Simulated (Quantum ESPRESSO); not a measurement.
# HgS (P3_221) in Quantum ESPRESSO: equation of state

Aim: energy against volume of HgS in PBEsol, for its equilibrium volume and stiffness.

Everything below comes from runs of Quantum ESPRESSO 7.5. Logs are shortened: lines on timing, memory, paths and dates and some standing lists are left out, and cuts for length are marked.

## 1. The structure

The structure is trigonal, space group P3_221 (No. 154). Conventional cell: a = 4.145 Å, b = 4.145 Å, c = 9.496 Å, α = 90.00°, β = 90.00°, γ = 120.00°. Hg (site symmetry 2) has 2 S at 2.37 Å as nearest neighbours. Around S (site symmetry 2) lie 2 Hg at 2.37 Å.

Measurements of this composition are mostly on another form, of space group No. 152.

## 2. Single point, PBEsol, 22.14 Å³/atom

pw.in reads:

```
&CONTROL
  calculation = 'scf'
  prefix = 'pwscf'
  outdir = './tmp'
  pseudo_dir = './pseudo'
  tstress = .true.
  disk_io = 'nowf'
/
&SYSTEM
  ibrav = 0
  nat = 6
  ntyp = 2
  ecutwfc = 45
  ecutrho = 360
  nbnd = 37
  occupations = 'smearing'
  smearing = 'fd'
  degauss = 0.00367493
/
&ELECTRONS
  conv_thr = 1.2d-09
  electron_maxstep = 120
  mixing_beta = 0.5
/
ATOMIC_SPECIES
Hg   200.5920 hg_pbesol_v1.uspp.F.UPF
S     32.0600 s_pbesol_v1.4.uspp.F.UPF
CELL_PARAMETERS angstrom
   4.0603844206    0.0000000000    0.0000000000
  -2.0301922103    3.5163960574    0.0000000000
   0.0000000000    0.0000000000    9.3021496884
ATOMIC_POSITIONS crystal
Hg     0.2802000000    0.2802000000    0.0000000000
Hg     0.0000000000    0.7198000000    0.3333333333
Hg     0.7198000000    0.0000000000    0.6666666667
S      0.5111000000    0.5111000000    0.5000000000
S      0.0000000000    0.4889000000    0.8333333333
S      0.4889000000    0.0000000000    0.1666666667
K_POINTS automatic
8 8 3 0 0 0
```

Potentials or basis: GBRV 1.5 PBEsol.

Started as:

```
> OMP_NUM_THREADS=1 mpirun -n 2 pw.x -nk 2 -in pw.in > pw.out
```

pw.out:

```text
This program is part of the open-source Quantum ESPRESSO suite
     for quantum simulation of materials; please cite
[... 13 lines left out ...]
     --------------------
     sticks:   dense  smooth     PW     G-vecs:    dense   smooth      PW
     Sum        1459     745    211               103397    36639    5723

     Using Slab Decomposition

     bravais-lattice index     =            0
     lattice parameter (alat)  =       7.6730  a.u.
     unit-cell volume          =     896.2824 (a.u.)^3
     number of atoms/cell      =            6
     number of atomic types    =            2
     number of electrons       =        54.00
     number of Kohn-Sham states=           37
     kinetic-energy cutoff     =      45.0000  Ry
     charge density cutoff     =     360.0000  Ry
     scf convergence threshold =      1.2E-09
     mixing beta               =       0.5000
     number of iterations used =            8  plain     mixing
     Exchange-correlation= SLA  PW   PSX  PSC
                           (   1   4  10   8   0   0   0)

     celldm(1)=   7.673015  celldm(2)=   0.000000  celldm(3)=   0.000000
     celldm(4)=   0.000000  celldm(5)=   0.000000  celldm(6)=   0.000000

     crystal axes: (cart. coord. in units of alat)
               a(1) = (   1.000000   0.000000   0.000000 )
               a(2) = (  -0.500000   0.866025   0.000000 )
               a(3) = (   0.000000   0.000000   2.290953 )

     reciprocal axes: (cart. coord. in units 2 pi/alat)
               b(1) = (  1.000000  0.577350 -0.000000 )
               b(2) = (  0.000000  1.154701  0.000000 )
               b(3) = (  0.000000 -0.000000  0.436500 )

     PseudoPot. # 1 for Hg read from file:
     hg_pbesol_v1.uspp.F.UPF
     Pseudo is Ultrasoft + core correction, Zval = 12.0
     Generated by new atomic code, or converted to UPF format
     Using radial grid of  985 points,  6 beta functions with:
                l(1) =   0
                l(2) =   0
                l(3) =   1
                l(4) =   1
                l(5) =   2
                l(6) =   2
     Q(r) pseudized with  8 coefficients,  rinner =    2.000   2.000   2.000
                                                       2.000   2.000

     PseudoPot. # 2 for S  read from file:
     s_pbesol_v1.4.uspp.F.UPF
     Pseudo is Ultrasoft + core correction, Zval =  6.0
     Generated by new atomic code, or converted to UPF format
     Using radial grid of  907 points,  6 beta functions with:
                l(1) =   0
                l(2) =   0
                l(3) =   1
                l(4) =   1
                l(5) =   2
                l(6) =   2
     Q(r) pseudized with  8 coefficients,  rinner =    1.300   1.300   1.300
                                                       1.300   1.300

     atomic species   valence    mass     pseudopotential
     Hg               12.00   200.59200     Hg( 1.00)
     S                 6.00    32.06000     S ( 1.00)

      6 Sym. Ops. (no inversion) found ( 4 have fractional translation)

   Cartesian axes

     site n.     atom                  positions (alat units)
         1        Hg     tau(   1) = (   0.1401000   0.2426603   0.0000000  )
         2        Hg     tau(   2) = (  -0.3599000   0.6233651   0.7636510  )
         3        Hg     tau(   3) = (   0.7198000   0.0000000   1.5273020  )
         4        S      tau(   4) = (   0.2555500   0.4426256   1.1454765  )
         5        S      tau(   5) = (  -0.2444500   0.4233998   1.9091275  )
         6        S      tau(   6) = (   0.4889000   0.0000000   0.3818255  )

     number of k points=    25  Fermi-Dirac smearing, width (Ry)=  0.0037
                       cart. coord. in units 2pi/alat
        k(    1) = (   0.0000000   0.0000000   0.0000000), wk =   0.0104167
        k(    2) = (   0.0000000   0.0000000   0.1454999), wk =   0.0208333
        k(    3) = (   0.0000000   0.1443376   0.0000000), wk =   0.0625000
        k(    4) = (   0.0000000   0.1443376   0.1454999), wk =   0.0625000
        k(    5) = (   0.0000000   0.2886751   0.0000000), wk =   0.0625000
        k(    6) = (   0.0000000   0.2886751   0.1454999), wk =   0.0625000
[... 17 lines left out ...]
        k(   24) = (  -0.1250000   0.3608439  -0.1454999), wk =   0.1250000
        k(   25) = (  -0.1250000   0.5051815  -0.1454999), wk =   0.1250000

     Dense  grid:   103397 G-vectors     FFT dimensions: (  48,  48, 108)

     Smooth grid:    36639 G-vectors     FFT dimensions: (  36,  36,  75)

     Initial potential from superposition of free atoms

     starting charge      53.9997, renormalised to      54.0000
     Starting wfcs are   39 randomized atomic wfcs

     Self-consistent Calculation

     iteration #  1     ecut=    45.00 Ry     beta= 0.50
     Davidson diagonalization with overlap
     ethr =  1.00E-02,  avg # of iterations =  5.8

     Threshold (ethr) on eigenvalues was too large:
     Diagonalizing with lowered threshold

     Davidson diagonalization with overlap
     ethr =  6.93E-04,  avg # of iterations =  1.5

     total energy              =    -394.54827094 Ry
     estimated scf accuracy    <       0.37189006 Ry

     iteration #  2     ecut=    45.00 Ry     beta= 0.50
     Davidson diagonalization with overlap
     ethr =  6.89E-04,  avg # of iterations =  2.0
[... 4 lines left out ...]
     iteration #  3     ecut=    45.00 Ry     beta= 0.50
     Davidson diagonalization with overlap
     ethr =  1.39E-04,  avg # of iterations =  4.7

     total energy              =    -394.66351526 Ry
     estimated scf accuracy    <       0.00408634 Ry

     iteration #  4     ecut=    45.00 Ry     beta= 0.50
     Davidson diagonalization with overlap
     c_bands:  1 eigenvalues not converged
     ethr =  7.57E-06,  avg # of iterations =  9.5

     total energy              =    -394.66394211 Ry
     estimated scf accuracy    <       0.00046591 Ry

     iteration #  5     ecut=    45.00 Ry     beta= 0.50
     Davidson diagonalization with overlap
     ethr =  8.63E-07,  avg # of iterations =  4.2

     total energy              =    -394.66403364 Ry
     estimated scf accuracy    <       0.00001134 Ry
[... 26 lines left out ...]
     total energy              =    -394.66404827 Ry
     estimated scf accuracy    <          2.3E-09 Ry

     iteration # 10     ecut=    45.00 Ry     beta= 0.50
     Davidson diagonalization with overlap
     ethr =  4.27E-12,  avg # of iterations =  2.0

     End of self-consistent calculation

          k = 0.0000 0.0000 0.0000 (  4615 PWs)   bands (ev):

    -5.8504  -4.7494  -4.7494   0.3028   0.3028   0.7902   0.8191   0.8191
     1.2018   1.3418   1.4488   1.4488   1.7654   1.7654   1.8898   1.8898
     1.9586   1.9730   3.5965   3.5965   5.9408   6.3988   6.3988   6.6240
     7.5930   7.9847   7.9847   9.5885  11.3001  11.3001  13.0114  13.0114
    13.4894  14.5166  14.5166  15.5229  16.3866

          k = 0.0000 0.0000 0.1455 (  4556 PWs)   bands (ev):
[... 49 lines left out ...]
    -5.2290  -4.9222  -4.3462  -0.1560   0.7190   0.8462   0.9944   1.1886
     1.1982   1.4889   1.5117   1.6514   1.7549   1.9242   1.9369   1.9898
     2.0461   2.2914   3.3314   3.6811   4.0356   4.6804   5.9500   6.0706
     6.7637   7.1634   7.3952  10.1950  10.2816  11.3236  11.9420  13.2563
    14.1886  14.5475  15.1157  15.3158  16.5143

          k = 0.0000-0.5774 0.0000 (  4542 PWs)   bands (ev):

    -5.1904  -4.6910  -4.4729   0.2516   0.3530   0.7853   0.9533   1.0714
     1.0965   1.4982   1.6180   1.7516   1.8211   1.9466   1.9660   2.0402
     2.0564   2.6773   3.2508   3.4791   3.7800   5.0102   5.3572   5.7115
     6.8103   7.2006   7.2628   9.6324  10.9842  11.0669  11.2208  13.5416
    14.2846  14.9066  15.0766  15.3051  15.9925

          k = 0.0000-0.5774 0.1455 (  4584 PWs)   bands (ev):

    -5.1277  -4.8687  -4.3453  -0.1314   0.6954   0.7922   0.9899   1.2002
     1.2501   1.5182   1.5606   1.7005   1.8235   1.9594   1.9826   2.0201
     2.0435   2.2857   3.1344   3.5741   4.1702   4.6447   5.7632   6.0173
     6.1411   7.0665   7.3442  10.2160  10.3558  11.1030  11.9003  13.0034
    13.7040  14.7975  15.3286  15.6729  16.5629

          k = 0.1250 0.2165 0.0000 (  4570 PWs)   bands (ev):

    -5.6128  -4.7135  -4.6499   0.2199   0.2662   0.8752   0.9090   1.1216
     1.1979   1.3850   1.5188   1.5225   1.7308   1.7826   1.8128   1.9489
     2.0076   2.0427   3.6140   3.8081   4.7209   5.4643   6.3762   6.4197
     6.9986   7.2554   7.8062  10.4734  11.3944  11.8974  12.4698  12.7774
    13.4645  13.8718  14.6920  15.0412  16.4794
[... 67 lines left out ...]
    -5.0394  -4.8343  -4.3714  -0.1132   0.7562   0.9435   1.0709   1.1516
     1.3036   1.4230   1.5684   1.6595   1.8544   1.8929   1.9552   2.0087
     2.0718   2.2529   3.4255   3.7061   3.9770   4.8109   5.0796   5.6527
     6.0757   6.3161   7.3982  10.6130  10.9597  11.5430  12.5785  13.2101
    13.5224  14.2705  14.8488  15.3975  16.2458

          k = 0.0000 0.1443-0.1455 (  4546 PWs)   bands (ev):

    -5.6309  -5.2565  -4.2705  -0.2769   0.6695   0.7608   0.9482   1.0799
     1.2590   1.2928   1.3819   1.4930   1.7643   1.8043   1.8284   1.9116
     1.9686   2.0089   3.5388   4.0502   4.8559   6.0536   6.3122   6.8399
     7.4259   7.6127   7.9027  10.3253  11.2226  11.4324  12.4786  13.3119
    13.5410  14.1334  15.0242  15.2763  16.2136

          k = 0.0000 0.2887-0.1455 (  4563 PWs)   bands (ev):

    -5.4254  -5.1166  -4.2991  -0.2119   0.7210   0.8268   1.0178   1.1059
     1.2677   1.3573   1.4405   1.5760   1.7455   1.8257   1.8343   1.9462
     1.9967   2.0662   3.6583   3.7182   4.5190   5.5092   5.9507   6.3563
     7.0146   7.3251   7.5883  10.8250  11.0441  11.4580  11.8855  13.4453
    13.9437  14.1616  14.7284  15.2008  15.8748

          k = 0.0000 0.4330-0.1455 (  4590 PWs)   bands (ev):

    -5.2081  -4.9605  -4.3264  -0.1515   0.7236   0.8593   0.9413   1.1854
     1.2809   1.4908   1.5181   1.6851   1.7905   1.8622   1.9076   2.0020
     2.0336   2.1060   3.2385   3.7689   4.3362   5.0623   5.6471   5.9554
     6.4306   7.0387   7.4648  10.4486  10.8567  11.1322  11.9238  13.1520
    13.6016  14.6910  15.1921  15.4119  16.1900

          k =-0.1250 0.3608-0.1455 (  4570 PWs)   bands (ev):

    -5.2744  -5.0038  -4.3247  -0.1680   0.7312   0.8956   0.9937   1.1433
     1.2763   1.3721   1.5360   1.6462   1.7411   1.8377   1.8687   1.9789
     2.0339   2.1406   3.4683   3.8537   4.1362   5.1700   5.6557   6.2414
     6.6078   6.9590   7.4364  10.6031  11.2769  11.5359  12.0189  13.1628
    13.5550  14.0733  14.8628  15.3654  15.9405

          k =-0.1250 0.5052-0.1455 (  4579 PWs)   bands (ev):

    -5.1159  -4.8837  -4.3473  -0.1287   0.7213   0.8593   0.9962   1.1947
     1.2720   1.4568   1.5932   1.6808   1.8280   1.8984   1.9562   2.0166
     2.0580   2.1886   3.2367   3.6929   4.1518   4.9334   5.4206   5.7671
     6.1157   6.9699   7.2925  10.3900  10.8071  11.6021  11.9137  13.1467
    13.2957  14.4168  15.1956  15.8203  16.2645

     the Fermi energy is     8.8449 ev

!    total energy              =    -394.66404827 Ry
     estimated scf accuracy    <          1.6E-10 Ry
     smearing contrib. (-TS)   =      -0.00000000 Ry
     internal energy E=F+TS    =    -394.66404827 Ry

     The total energy is F=E-TS. E is the sum of the following terms:
     one-electron contribution =     -49.86294698 Ry
     hartree contribution      =      68.02901857 Ry
     xc contribution           =    -141.36683066 Ry
     ewald contribution        =    -271.46328920 Ry

     convergence has been achieved in  10 iterations

     Computing stress (Cartesian axis) and pressure

          total   stress  (Ry/bohr**3)                   (kbar)     P=       55.86
   0.00034700  -0.00000000   0.00000000           51.05       -0.00        0.00
   0.00000000   0.00034700   0.00000000            0.00       51.05        0.00
   0.00000000   0.00000000   0.00044517            0.00        0.00       65.49

=------------------------------------------------------------------------------=
   JOB DONE.
=------------------------------------------------------------------------------=
```

Run time: 59 s. Hardware: 2 MPI ranks of Intel Xeon Platinum 8488C (Sapphire Rapids), shared host; peak memory 0.56 GiB.

Results:

| Quantity | Value |
| --- | --- |
| Free energy | -5369.6779 eV |
| Pressure | 5.6 GPa |
| Band gap on the k mesh | 1.55 eV, indirect (least direct gap 1.60 eV) |

Caveat: spin-orbit coupling is left out, which moves the levels of the heavy elements; an odd mesh through Γ misses points on the zone boundary, where band edges often lie.

(Part 1 of 2 ends here.)
